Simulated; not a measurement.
Defects and dopants in SnO2

Calculated with a plane-wave PAW code (scalar-relativistic, PAW set soft_2), not measured. The host crystal, relaxed (Kohn–Sham gap 0.68 eV):

```cif
data_structure
_symmetry_space_group_name_H-M 'P4_2/mnm'
_symmetry_Int_Tables_number 136
_cell_length_a 4.8272
_cell_length_b 4.8272
_cell_length_c 3.2382
_cell_angle_alpha 90.000
_cell_angle_beta 90.000
_cell_angle_gamma 90.000
_cell_volume 75.45
loop_
_atom_site_label
_atom_site_type_symbol
_atom_site_symmetry_multiplicity
_atom_site_Wyckoff_symbol
_atom_site_fract_x
_atom_site_fract_y
_atom_site_fract_z
_atom_site_occupancy
Sn1 Sn 2 a 0.50000 0.50000 0.50000 1
O1 O 4 f 0.19342 0.80658 0.50000 1
```

Atoms are relaxed in small periodic supercells at the host's cell. Formation energies are those of the neutral defect, with atoms from and to the elements' standard states and no corrections; they are left out where an element with a U changes, an open 4f shell is known to end too high at times, atoms moved far or the cell holds a carrier in a band. Distances are those to the atoms of the nearest element, out to 1.25 times the shortest (mean and range); atoms of other elements can lie among them. They are left out where the atom moved off its site or the cell is too small to hold the shell. Moments under 0.05 μB aren't shown.

```
         defect  method  host atoms  formation energy (eV)  nearest element, host → defect (Å)    notes
Hf on a Sn site     PBE          24                  -5.25                    6 O: 2.09 → 2.10        a
Ta on a Sn site     PBE          24                      –                                   ?  a b d e
Pb on a Sn site     PBE          24                   2.74     6 O: 2.09 → 2.16 (2.14 to 2.17)        a
Bi on a Sn site     PBE          24                      –     6 O: 2.09 → 2.18 (2.15 to 2.20)  a b d e
      O vacancy     PBE          24                   3.82    3 Sn: 2.09 → 2.05 (2.02 to 2.10)      b c
     Sn vacancy     PBE          24                      –     6 O: 2.09 → 2.22 (2.04 to 2.44)      c d
```

Notes: a, atoms kept the symmetry of the start, so a distorted state could lie lower; b, the moment set at the start was not kept; c, one start alone; d, the neutral cell holds a carrier in a band of the host; e, the odd electron ends without a moment, so a state with one unpaired electron may lie lower.

Q: Fill in the withheld row.

A: nearest element, host → defect (Å): 6 O: 2.09 → 2.02 (2.00 to 2.04).

Among the PBE rows the formation energy rises in the order Hf on a Sn site (-5.25), Pb on a Sn site (2.74), O vacancy (3.82).

Caveats: small cells.

Timing: 31 of the runs behind this took 1.9 s to 7 min of wall time each (median 10 s), on 8 threads of Arm Neoverse V1 or Arm Neoverse V2. Of these: PBE single point (5 runs, 24 atoms), 2.1 to 3.9 s each; PBE cell relaxation (5 runs, 6 atoms), 7.2 to 8.7 s each; PBE phonon run (4 runs), 24 to 31 s each; PBE relaxation (12 runs, 23 to 24 atoms), 10 s to 7 min each. Launch command: `dft run input.yaml --threads 8 --pin off --max-ram 16384MiB --backend cpu --events-out ev --progress --plain --runs-dir out`. The times give a sense of scale, and aren't a controlled comparison. The machines were shared, and the program was a development build.
